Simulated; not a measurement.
# Zn2PHO5, one structure, two calculations

Cell: a COD entry (perhaps calculated rather than measured), its atoms then relaxed with PBE in this cell.

```cif
data_Zn2PHO5
_symmetry_space_group_name_H-M 'P2_12_12'
_symmetry_Int_Tables_number 18
_cell_length_a 8.0990
_cell_length_b 8.3250
_cell_length_c 5.9660
_cell_angle_alpha 90.000
_cell_angle_beta 90.000
_cell_angle_gamma 90.000
loop_
_atom_site_label
_atom_site_type_symbol
_atom_site_symmetry_multiplicity
_atom_site_Wyckoff_symbol
_atom_site_fract_x
_atom_site_fract_y
_atom_site_fract_z
Zn1 Zn 2 a 0.0000 0.0000 0.9972
Zn3 Zn 2 a 0.0000 0.0000 0.5022
Zn5 Zn 4 c 0.3643 0.1365 0.2501
H H 4 c 0.2722 0.4212 0.2506
P P 4 c 0.2512 0.2581 0.7501
O17 O 4 c 0.2326 0.1492 0.9601
O21 O 4 c 0.3830 0.3757 0.2503
O25 O 4 c 0.1142 0.3901 0.7498
O29 O 4 c 0.4209 0.3476 0.7502
O33 O 4 c 0.2329 0.1490 0.5403
```

One atom of each set is listed.

First run. Level of theory: DFT, PBE, plane waves and PAW, scalar-relativistic, 420 eV cutoff, Γ-centred 3×3×4 k-points, Fermi–Dirac smearing 0.02 eV.

| site | V_zz (10²¹ V/m²) | η |
| --- | --- | --- |
| Zn1 | 6.91 | 0.09 |
| Zn3 | 6.97 | 0.09 |
| Zn5 | -4.49 | 0.20 |
| H | 4.07 | 0.02 |
| P | 0.93 | 0.07 |
| O17 | 9.97 | 0.62 |
| O21 | 10.17 | 0.25 |
| O25 | 9.47 | 0.70 |
| O29 | 9.70 | 0.46 |
| O33 | 9.97 | 0.62 |

Second run. The same atoms and settings, except that the functional is r2SCAN and the cutoff is 500 eV.

(1) What does the second run give?

Answers

(1) 

```json
{"site": "Zn1", "V_zz": "6.91", "η": "0.09", "change of V_zz": "0.00"}
{"site": "Zn3", "V_zz": "6.97", "η": "0.09", "change of V_zz": "0.00"}
{"site": "Zn5", "V_zz": "-4.50", "η": "0.20", "change of V_zz": "-0.01"}
{"site": "H", "V_zz": "3.99", "η": "0.02", "change of V_zz": "-0.08"}
{"site": "P", "V_zz": "0.95", "η": "0.00", "change of V_zz": "+0.02"}
{"site": "O17", "V_zz": "10.15", "η": "0.59", "change of V_zz": "+0.18"}
{"site": "O21", "V_zz": "10.86", "η": "0.21", "change of V_zz": "+0.69"}
{"site": "O25", "V_zz": "9.54", "η": "0.65", "change of V_zz": "+0.07"}
{"site": "O29", "V_zz": "9.80", "η": "0.42", "change of V_zz": "+0.10"}
{"site": "O33", "V_zz": "10.15", "η": "0.59", "change of V_zz": "+0.18"}
```

The largest change of V_zz is on O21, from 10.17 to 10.86. In per cent, |V_zz| changes by 0 on Zn, -2 on H, +2 on P, +1 to +7 on O (all sites that start above 0.5).

The entry's hydrogen positions were far off; the other atoms hardly move on relaxation.
For the second run: The largest force is 0.4 eV/Å, so the atoms aren't at the calculated equilibrium and relaxing them would move these values. With these PAW files V_zz is typically within 2 to 3 % of all-electron values, but misses above 10 % occur on Zn.

Of two timed runs behind this (inputs of 36 atoms), the shorter took 2.4 min of wall time and the longer 4.2 min, on one thread of Intel Xeon 6975P-C (Granite Rapids). Launch command: `dft run input.yaml --threads 1 --pin off --max-ram 3072MiB --backend cpu --events-out ev --progress --plain --runs-dir out`. The hosts were shared, and the program was a development build.
